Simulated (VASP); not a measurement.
Crystal: BiBrO.

```
CELL_PARAMETERS angstrom
3.90751 0.00000 0.00000
0.00000 3.90751 0.00000
0.00000 0.00000 8.23467
ATOMIC_POSITIONS crystal
Bi 0.00000 0.50000 0.15247
Bi 0.50000 0.00000 0.84753
Br 0.00000 0.50000 0.66053
Br 0.50000 0.00000 0.33947
O 0.00000 0.00000 0.00000
O 0.50000 0.50000 0.00000
```

Base run:

- Program: VASP 6.6.1
- Functional: PBE-EpsX
- Potentials or basis: VASP PAW PBE potentials, release 64 (Bi_d, Br, O)
- Cutoff: 520 eV
- k mesh: 4 × 4 × 2
- Occupations: gaussian, width 0.03 eV
- Spin: no spin polarisation

Its results: band gap on the k mesh 3.30 eV, indirect (least direct gap 3.43 eV); pressure 1.7 GPa; largest force 0.075 eV/Å.

**Question.** The run is repeated on the same cell with these changes: functional from PBE-EpsX to HSE06. What comes out?

**Answer.** Band gap on the k mesh 3.27 eV, indirect (least direct gap 3.41 eV); pressure 0.5 GPa; largest force 0.277 eV/Å.

Caveats: the PAW data sets were made with another functional, which shifts forces and pressure a little; spin-orbit coupling is left out, which as a rule narrows the gap of such compounds by several tenths of an eV.

Wall-clock times with 6 atoms in the input: HSE06 band structure, 22 min; PBE-EpsX band structure, 32 min. They ran on 4 MPI ranks of AMD EPYC 7R13 (Zen 3). Launch command: `mpirun -np 4 vasp_std > vasp.out`. This isn't a like-for-like benchmark. The hosts were shared, so the times are rough.
